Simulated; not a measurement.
Crystal: AsRu.

```xyz
8
Lattice="5.7315 0.0000 0.0000 0.0000 3.3428 0.0000 0.0000 0.0000 6.3687" Properties=species:S:1:pos:R:3 pbc="T T T"
Ru    0.0311    2.5071    1.3022
Ru    5.7004    0.8357    5.0665
Ru    2.8969    2.5071    1.8822
Ru    2.8346    0.8357    4.4865
As    4.6069    2.5071    3.6295
As    1.1246    0.8357    2.7391
As    1.7411    2.5071    5.9235
As    3.9904    0.8357    0.4452
```

The cell is a database's computed one.

A run of the program on this cell left the log below. Logs are shortened: lines on timing, memory, paths and dates and some standing lists are left out, and cuts for length are marked.

```text
Warning: RAYON_NUM_THREADS=4 ignored (pool sized by the plan → 4); use --threads N
Engine: dft, aarch64-unknown-linux-gnu
Pseudopotentials: kind: paw
Pseudopotential: Ru, paw, valence charge 16, recommended cutoff 420 eV (normal), Ru.paw
Pseudopotential: As, paw, valence charge 15, recommended cutoff 420 eV (normal), As.paw
Functional definition: PBEsol
  exchange = pbesol_x
[... 143 lines left out ...]
  k-point 1: bands = ["-53.4024", "-53.3938", "-53.3766", "-53.3684", "-23.7207", "-23.7068", "-23.5160", "-23.5136", "-23.4550", "-23.4462", "-23.4304", "-23.4242", "-23.4035", "-23.3884", "-23.3850", "-23.3705", "-17.2496", "-17.2476", "-17.2387", "-17.2361", "-17.2302", "-17.2300", "-17.2177", "-17.2174", "-17.1907", "-17.1851", "-17.1842", "-17.1842", "-17.1822", "-17.1820", "-17.1818", "-17.1799", "-17.1771", "-17.1735", "-17.1668", "-17.1653", "4.7016", "5.9675", "7.4302", "7.8327", "11.5316", "12.8909", "13.0800", "13.9203", "14.2712", "14.6666", "14.8254", "14.8696", "15.1135", "15.4083", "15.8414", "16.5923", "16.6012", "16.6472", "17.0234", "17.1635", "17.3671", "17.4950", "17.7045", "18.1734", "18.3119", "18.4832", "19.6960", "19.8391", "20.5301", "21.0384", "21.5310", "21.6713", "22.2974", "23.4275", "23.5548", "24.8535", "25.2017", "25.8956", "26.1392"]
  k-point 2: bands = ["-53.3988", "-53.3988", "-53.3719", "-53.3719", "-23.7137", "-23.7137", "-23.5132", "-23.5132", "-23.4415", "-23.4415", "-23.4398", "-23.4398", "-23.3928", "-23.3928", "-23.3792", "-23.3792", "-17.2486", "-17.2486", "-17.2374", "-17.2374", "-17.2300", "-17.2300", "-17.2176", "-17.2176", "-17.1878", "-17.1878", "-17.1848", "-17.1848", "-17.1820", "-17.1820", "-17.1810", "-17.1810", "-17.1752", "-17.1752", "-17.1658", "-17.1658", "5.2567", "5.2567", "7.6625", "7.6625", "12.0739", "12.0739", "13.9297", "13.9297", "14.4911", "14.4911", "14.8724", "14.8724", "15.1456", "15.1456", "15.9155", "15.9155", "16.5724", "16.5724", "17.1065", "17.1065", "17.3621", "17.3621", "17.7248", "17.7248", "18.3512", "18.3512", "20.4995", "20.4995", "20.9657", "20.9657", "20.9661", "20.9661", "23.2493", "23.2493", "24.1374", "24.1374", "26.1201", "26.1201", "26.2016"]
  k-point 44: bands = ["-53.3845", "-53.3845", "-53.3772", "-53.3772", "-23.6207", "-23.6207", "-23.5521", "-23.5521", "-23.5205", "-23.5205", "-23.5014", "-23.5014", "-23.4129", "-23.4129", "-23.4027", "-23.4027", "-17.2411", "-17.2411", "-17.2406", "-17.2406", "-17.2195", "-17.2195", "-17.2192", "-17.2192", "-17.1867", "-17.1867", "-17.1859", "-17.1859", "-17.1810", "-17.1810", "-17.1798", "-17.1798", "-17.1665", "-17.1665", "-17.1660", "-17.1660", "7.2910", "7.2910", "7.4850", "7.4850", "11.9589", "11.9589", "12.4723", "12.4723", "14.3366", "14.3366", "14.7196", "14.7196", "15.0390", "15.0390", "15.0804", "15.0804", "16.5224", "16.5224", "16.8886", "16.8886", "17.9928", "17.9928", "18.1888", "18.1888", "19.1066", "19.1066", "19.1207", "19.1207", "21.1414", "21.1414", "21.8080", "21.8080", "22.5911", "22.5911", "22.7797", "22.7797", "24.0590", "24.0590", "25.0869"]
--- Relaxed structure (6 steps of the walk, 6 accepted, 1 SCFs on fresh bases) ---
  F+E_penalty+E_count = -42520.33657473 eV   max|allowed force component| = 5.046e-3 eV/Å   (the final SCF, on the basis selected at the relaxed cell)
  cell:  # Å, volume = 117.9243 Å³
    - [5.682237998485528, -1.3353184875073894e-33, -9.458505953177343e-34]
    - [-7.78796275928285e-34, 3.2795379740462205, -4.694054354315759e-18]
    - [-1.0510034937912884e-33, -8.943154386725486e-18, 6.328071179585967]
  atoms:
    - { symbol: Ru, position: [-0.002548609007822082, 0.7499999999999999, 0.20234371150945085] }
    - { symbol: Ru, position: [1.002548609007822, 0.24999999999999997, 0.7976562884905491] }
    - { symbol: Ru, position: [0.4974513909921779, 0.7499999999999999, 0.2976562884905491] }
    - { symbol: Ru, position: [0.5025486090078221, 0.24999999999999997, 0.7023437115094507] }
    - { symbol: As, position: [0.8048008921230022, 0.7499999999999999, 0.5673643965986737] }
    - { symbol: As, position: [0.1951991078769978, 0.24999999999999997, 0.4326356034013262] }
    - { symbol: As, position: [0.3048008921230022, 0.7499999999999999, 0.9326356034013262] }
    - { symbol: As, position: [0.6951991078769978, 0.24999999999999997, 0.0673643965986737] }
```

Problem. Write the input and the command behind it.

Solution. Relaxation of cell and atoms with PBEsol, no spin polarisation. The files as run (others can give the same):

input.yaml
```yaml
crystal:
  lattice:
    - [5.7315034, 0.0, 0.0]
    - [0.0, 3.34277818, 0.0]
    - [0.0, 0.0, 6.36869092]
  atoms:
    - { symbol: Ru, position: [0.00542911, 0.75, 0.20446356] }
    - { symbol: Ru, position: [0.99457089, 0.25, 0.79553644] }
    - { symbol: Ru, position: [0.50542911, 0.75, 0.29553644] }
    - { symbol: Ru, position: [0.49457089, 0.25, 0.70446356] }
    - { symbol: As, position: [0.80377985, 0.75, 0.56990481] }
    - { symbol: As, position: [0.19622015, 0.25, 0.43009519] }
    - { symbol: As, position: [0.30377985, 0.75, 0.93009519] }
    - { symbol: As, position: [0.69622015, 0.25, 0.06990481] }
hamiltonian:
  xc: pbesol
  pseudopotentials: { kind: paw }
kpoints:
  mp_grid: { grid: [5, 8, 4] }
scf:
  occupations: { method: fermi_dirac, width: 0.05 }
output:
  forces: true
  stress: true
  eigenvalues: true
  write_density: true
  write_potential: true
  elf: true
  volumetric_format: npy
relax:
  f_tol: 0.01
  max_steps: 40
  cell: { stress_tol: 0.05, p_target: 2.0 }
```

Potentials or basis: built-in PAW.
Command:
```sh
$ dft run input.yaml --threads 4 --pin off --max-ram 11264MiB --backend cpu --events-out ev --progress --plain --runs-dir out
```

Caveat: the plane-wave basis is chosen anew once the cell has moved, so the energies of steps on either side of that aren't comparable; the PAW data sets come from PBE, with cores solved anew for the run's functional, which leaves a small shift of forces and pressure.

Timing: the PBEsol cell relaxation behind this (8 atoms in its input) needed 58 s (wall time) on 4 threads of Arm Neoverse V1, with a peak memory of 0.72 GiB. The host was shared with other jobs. The program was a development build.
